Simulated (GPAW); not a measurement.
Runs of GPAW 26.7.0 on ZnS (Wurtzite-2H). Symmetry: P6_3mc, No. 186, hexagonal system. Conventional cell: a = 3.811 Å, b = 3.811 Å, c = 6.234 Å, α = 90.00°, β = 90.00°, γ = 120.00°. Around Zn (site symmetry 3m) lie 4 S at 2.31 to 2.40 Å. Around S (site symmetry 3m) lie 4 Zn at 2.31 to 2.40 Å. 

| task | level | potentials or basis | cell | eigensolver | band path | band points | optimizer | fmax | gap on the mesh (eV) | pressure (GPa) | relaxed volume (Å³/atom) | largest force (eV/Å) |
| --- | --- | --- | --- | --- | --- | --- | --- | --- | --- | --- | --- | --- |
| band structure | BLYP | PAW data sets generated in the run's folder for this functional, pw | as given | davidson | GMKGALHA,LM,KH | 80 | - | - | 2.23 | 5.5 | - | 0.33 |
| relaxation of cell and atoms | revPBE+D4 | the program's PAW data sets (release 1.2.1) made for this functional, pw | relaxed | - | - | - | LBFGS | 0.02 eV/Å | (b) | 0.0 | (a) | - |
| relaxation of cell and atoms | revPBE | the program's PAW data sets (release 1.2.1) made for this functional, pw | relaxed | - | - | - | FIRE | 0.02 eV/Å | 2.08 | 0.0 | 20.78 | 0.02 |
| band structure | revPBE | the program's PAW data sets (release 1.2.1) made for this functional, pw | as given | - | GMKGALHA,LM,KH | 100 | - | - | 2.37 | (c) | - | 0.34 |

Alike in all rows: no spin polarisation; k mesh 8 × 8 × 5; cutoff (eV) 600; smearing fermi-dirac 0.05 eV.

Task: Estimate the missing entries.

Result: (a) 19.30; (b) 2.39; (c) 4.5.

Caveats: the real-space grid changes only in steps as the cell moves (some runs).

Runs at the PBE level aren't shown here.

Wall times with 4 atoms in the input: BLYP band structure, 3.1 min; revPBE band structure, 3.2 min; revPBE+D4 cell relaxation, 13 min; revPBE cell relaxation, 20 min. They ran on one thread of Arm Neoverse V2. This isn't a like-for-like benchmark. The hosts were shared with other jobs, which can slow a run.
